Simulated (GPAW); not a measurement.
Pb:

```
CELL_PARAMETERS angstrom
0.00000 3.43900 3.43900
3.43900 0.00000 3.43900
3.43900 3.43900 0.00000
ATOMIC_POSITIONS crystal
Pb 0.25000 0.25000 0.25000
Pb 0.00000 0.00000 0.00000
```

This isn't the form of Pb at room conditions, which is fcc.

| Property | Result |
| --- | --- |
| Program | GPAW 26.7.0 |
| Task | relaxation of cell and atoms |
| Functional | PBEsol |
| Dispersion | D3(BJ) |
| Potentials or basis | PAW data sets generated in the run's folder for this functional |
| Cutoff | 600 eV |
| Basis | pw |
| k mesh | 7 × 7 × 7 |
| Occupations | fermi-dirac, width 0.05 eV |
| Spin | no spin polarisation |

At the start: pressure -1.1 GPa; volume 40.67 Å³/atom.

Task: How do energy, volume and symmetry change on relaxing?

Result: Over 3 steps the energy falls by 4.9 meV/atom and the volume is 39.20 Å³/atom (-3.6 %); space group Fd-3m (No. 227, to 0.05 Å).

Step by step:
| step | energy change (eV) | largest force (eV/Å) | pressure (GPa) | volume (Å³) |
| --- | --- | --- | --- | --- |
| 1 | 0.0000 | 0.0000 | -1.09 | 81.34 |
| 2 | -0.0030 | 0.0000 | -0.92 | 80.86 |
| 3 | -0.0099 | 0.0000 | 0.06 | 78.40 |

Final structure:
```
Pb
1.0
     0.00000    3.39704    3.39704
     3.39704    0.00000    3.39704
     3.39704    3.39704    0.00000
Pb
2
Direct
  0.25000 0.25000 0.25000
  0.00000 0.00000 0.00000
```

Caveat: the real-space grid changes only in steps as the cell moves; pairwise dispersion overbinds metals, which lowers pressure and volume.

Run time: the PBEsol+D3(BJ) cell relaxation behind this (2 atoms in its input) took 63 s (wall time) on one thread of Arm Neoverse V2. The host was shared with other jobs.
